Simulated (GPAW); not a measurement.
The system is TaS2.

```
CELL_PARAMETERS angstrom
3.35000 0.00000 0.00000
-1.67500 2.90119 0.00000
0.00000 0.00000 5.86000
ATOMIC_POSITIONS crystal
Ta 0.00000 0.00000 0.00000
S 0.66667 0.33333 0.75000
S 0.33333 0.66667 0.25000
```

| Item | Value |
| --- | --- |
| Program | GPAW 26.7.0 |
| Task | relaxation of cell and atoms |
| Functional | RPBE |
| Dispersion | D4 |
| Potentials or basis | the program's PAW data sets (release 1.2.1) made for this functional |
| Cutoff | 600 eV |
| Basis | pw |
| k mesh | 7 × 7 × 4 |
| Occupations | fermi-dirac, width 0.05 eV |
| Spin | no spin polarisation |

At the start: pressure 5.9 GPa; volume 18.98 Å³/atom.

Where does the relaxation end?

Over 13 steps the energy falls by 43.0 meV/atom and the volume is 18.19 Å³/atom (-4.2 %); space group P-3m1 (No. 164, to 0.05 Å).

The path:
| step | energy change (eV) | largest force (eV/Å) | pressure (GPa) | volume (Å³) |
| --- | --- | --- | --- | --- |
| 1 | 0.0000 | 1.3574 | 5.89 | 56.95 |
| 2 | -0.0603 | 0.8498 | 2.56 | 57.52 |
| 3 | -0.0963 | 0.1727 | -1.60 | 58.15 |
| 4 | -0.0995 | 0.1076 | -1.85 | 58.05 |
| 5 | -0.1130 | 0.0981 | -2.01 | 57.01 |
| 6 | -0.1183 | 0.0911 | -1.19 | 56.20 |
| 7 | -0.1206 | 0.0081 | -0.16 | 55.66 |
| 8 | -0.1215 | 0.0619 | 0.23 | 55.50 |
| 9 | -0.1232 | 0.1323 | 0.72 | 55.21 |
| 10 | -0.1258 | 0.1709 | 1.06 | 54.79 |
| 11 | -0.1279 | 0.1247 | 0.83 | 54.49 |
| 12 | -0.1288 | 0.0437 | 0.28 | 54.52 |
| 13 | -0.1290 | 0.0045 | 0.01 | 54.58 |

Final structure:
```
Ta S
1.0
     3.32143    0.00000    0.00000
    -1.66072    2.87645    0.00000
     0.00000    0.00000    5.71333
Ta S
1 2
Direct
  0.00000 0.00000 0.00000
  0.66667 0.33333 0.72768
  0.33333 0.66667 0.27232
```

Caveat: the real-space grid changes only in steps as the cell moves.

Cost: the RPBE+D4 cell relaxation behind this (3 atoms in its input) needed 19 min of wall time on one thread of Intel Xeon at 2.5 GHz (Skylake/Cascade Lake). The host was shared, so the time is rough.
